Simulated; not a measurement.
The following input was run with an electronic-structure code.

```yaml
crystal:
  lattice:
    - [3.2937138424, -0.0438057746, 0.0199117157]
    - [-1.6847938348, 2.8400462448, -0.064698879]
    - [0.0570627225, -0.1811515, 9.3279436138]
  atoms:
    - { symbol: In, position: [0.6603284568, 0.304887695, -0.004850084] }
    - { symbol: Au, position: [0.6709833551, 0.3489590661, 0.5016384076] }
    - { symbol: Au, position: [0.340965555, 0.6686614448, 0.2519599719] }
    - { symbol: Au, position: [0.3277212958, 0.6774954476, 0.7512528086] }
basis:
  ecutwfc: 420
kpoints:
  mp_grid: { grid: [14, 14, 4] }
hamiltonian:
  xc: pbe
scf:
  occupations: { method: gaussian, width: 0.1 }
output:
  forces: true
  stress: true
  eigenvalues: true
  populations: true
```

Launched with
```bash
dft run input.yaml --threads 1 --pin off --max-ram 1331MiB --backend cpu --events-out ev --progress --plain --runs-dir out
```

Method: DFT PBE, scalar-relativistic, plane waves, PAW.

Part of what the program printed, abridged (iterations and final results):

```
SCF iter   1: F=—  HF=-45045.561868 eV  |F-HF|=—  |Δ(HF+E_count)|=         —  Δρ=2.20e-3  dr2=1.03e-2  ethr=1.77e-3  ⟨swp⟩=6.3  Hψ=58868  notcnv=0  defer=143
SCF iter   2: F=—  HF=-45045.563701 eV  |F-HF|=—  |Δ(HF+E_count)|=   1.83e-3  Δρ=1.29e-3  dr2=4.06e-3  ethr=1.47e-5  ⟨swp⟩=2.0  Hψ=25579  notcnv=0  defer=180
SCF iter   3: F=—  HF=-45045.563598 eV  |F-HF|=—  |Δ(HF+E_count)|=   1.03e-4  Δρ=2.77e-4  dr2=5.79e-4  ethr=5.80e-6  ⟨swp⟩=1.4  Hψ=16992  notcnv=0  defer=180
SCF iter   4: F=—  HF=-45045.563531 eV  |F-HF|=—  |Δ(HF+E_count)|=   6.64e-5  Δρ=1.71e-4  dr2=4.87e-5  ethr=8.27e-7  ⟨swp⟩=2.0  Hψ=19152  notcnv=0  defer=180
SCF iter   5: F=—  HF=-45045.563522 eV  |F-HF|=—  |Δ(HF+E_count)|=   8.99e-6  Δρ=5.00e-5  dr2=3.77e-6  ethr=6.96e-8  ⟨swp⟩=2.3  Hψ=21837  notcnv=0  defer=180
SCF iter   6: F=—  HF=-45045.563522 eV  |F-HF|=—  |Δ(HF+E_count)|=   1.42e-8  Δρ=1.21e-5  dr2=4.92e-7  ethr=5.39e-9  ⟨swp⟩=2.4  Hψ=28565  notcnv=0  defer=180
SCF iter   7: F=-45045.563522 eV  HF=-45045.563522 eV  |F-HF|=2.57e-8  |Δ(HF+E_count)|=   1.81e-8  Δρ=4.26e-6  dr2=4.12e-8  ethr=1.43e-10  ⟨swp⟩=8.7  Hψ=67292  notcnv=0
SCF 1 converged in 7 iterations: F = -45045.563522 eV  dr2 = 4.12e-8
SCF converged after 7 iterations
Free energy (F): -45045.563522 eV
Harris-Foulkes:  -45045.563522 eV  (|F-HF|=2.57e-8)
Internal energy: -45045.556561 eV  (E = F + TS)
E sigma→0 (E₀):  -45045.560041 eV
Entropy (-TS):   -0.006962 eV (-1.740 meV/atom)
Fermi energy:    14.568921 eV
--- Per-component energies (eV) ---
  E_band       = -905.068573
  E_kinetic    = 2050.621308
  E_local      = -7580.884559  (includes V_loc(G=0)·N_el)
  E_nonlocal   = 590.283765
  E_hartree    = 3171.561529
  E_xc         = -895.582308
  E_vxc        = -919.679572  (∫ρ·V_xc dr)
  E_paw        = -33275.049636  (= ΣΔE_a)
  E_vpaw       = -1388.532018  (= ΣTr[D̂ρ^β])
  E_aug_tail   = 0.004242  (compensation charges beyond the density's cutoff)
  E_ewald      = -9106.510903
  E_smearing   = -0.006962  (= −TS)
--- Forces (eV/Å), atoms counted from 1 ---
  atom   1  In    -0.02103211     0.13846118     0.31905044
  atom   2  Au    -0.01313097    -0.00833282    -0.02064891
  atom   3  Au     0.01711371    -0.05264751     0.02021134
  atom   4  Au     0.01705375    -0.07748209    -0.31863242
--- Stress (GPa, compression-positive) ---
       -6.467292      -0.157986      -0.022611
       -0.157986      -6.571564       0.584754
       -0.022611       0.584754      -9.391309
  P = ⅓ Tr σ = -7.4767 GPa (-74.767 kbar)
--- Band table (eV; the first three rows and the last of 396) ---
  k-point 0: bands = ["-90.6331", "-90.4979", "-90.1709", "-42.1533", "-42.0397", "-42.0116", "-42.0072", "-41.9002", "-41.8917", "-41.6538", "-41.5868", "-41.5793", "-0.2540", "-0.2238", "-0.1920", "0.0261", "0.0340", "5.3526", "8.0600", "8.1041", "9.2558", "10.4285", "10.4347", "10.5745", "10.6032", "10.7478", "10.7841", "10.9371", "11.1348", "11.1600", "11.2301", "11.7732", "11.8420", "12.3038", "12.3406", "14.2323", "16.4949", "24.3150", "24.8102", "25.1316", "25.5013", "26.3603"]
  k-point 1: bands = ["-90.6331", "-90.4979", "-90.1709", "-42.1533", "-42.0397", "-42.0116", "-42.0072", "-41.9001", "-41.8917", "-41.6538", "-41.5868", "-41.5793", "-0.2540", "-0.2237", "-0.1920", "0.0261", "0.0340", "5.4057", "7.3725", "8.8292", "9.2874", "10.4252", "10.5656", "10.5903", "10.6415", "10.7719", "10.7885", "10.9366", "11.1242", "11.1745", "11.2218", "11.7809", "11.8533", "12.3049", "12.3410", "13.1573", "17.8306", "22.6902", "24.3195", "24.8124", "26.2897", "26.6943"]
  k-point 2: bands = ["-90.6331", "-90.4979", "-90.1709", "-42.1533", "-42.0397", "-42.0116", "-42.0072", "-41.9002", "-41.8917", "-41.6538", "-41.5868", "-41.5793", "-0.2540", "-0.2237", "-0.1920", "0.0261", "0.0340", "5.4673", "7.0748", "9.0713", "9.3781", "10.4213", "10.5812", "10.6063", "10.7587", "10.7837", "10.9338", "10.9459", "11.1137", "11.1723", "11.6234", "11.7927", "11.8465", "11.9203", "12.3078", "12.3430", "19.7355", "20.5317", "24.3103", "24.8032", "26.2689", "26.8098"]
  k-point 395: bands = ["-90.6323", "-90.4970", "-90.1701", "-42.1495", "-42.0482", "-42.0423", "-42.0027", "-41.9239", "-41.9077", "-41.6523", "-41.6093", "-41.5935", "-0.3933", "-0.1922", "-0.0124", "0.0416", "0.1135", "8.6431", "9.1515", "9.3915", "9.4099", "9.9396", "10.0135", "10.4844", "10.5722", "11.1513", "11.2140", "11.8732", "11.9434", "12.0802", "12.3589", "12.4941", "12.5246", "12.9886", "14.0244", "14.3765", "16.2185", "16.7964", "17.7446", "18.4644", "20.7992", "23.2320"]
--- Löwdin populations: 4 sites ---
  site symbol q [e]
     0     In     13.3858
     1     Au     18.8943
     2     Au     18.7002
     3     Au     18.6790
  spilling = 0.004867 (of n_electrons = 70.000000)
```

The calculation finished and met its thresholds.

Spin–orbit coupling is left out, which can shift energies with elements as heavy as these.

The PBE single point behind this (4 atoms in its input) took 58 s on one thread (processor not recorded). The program was a development build.
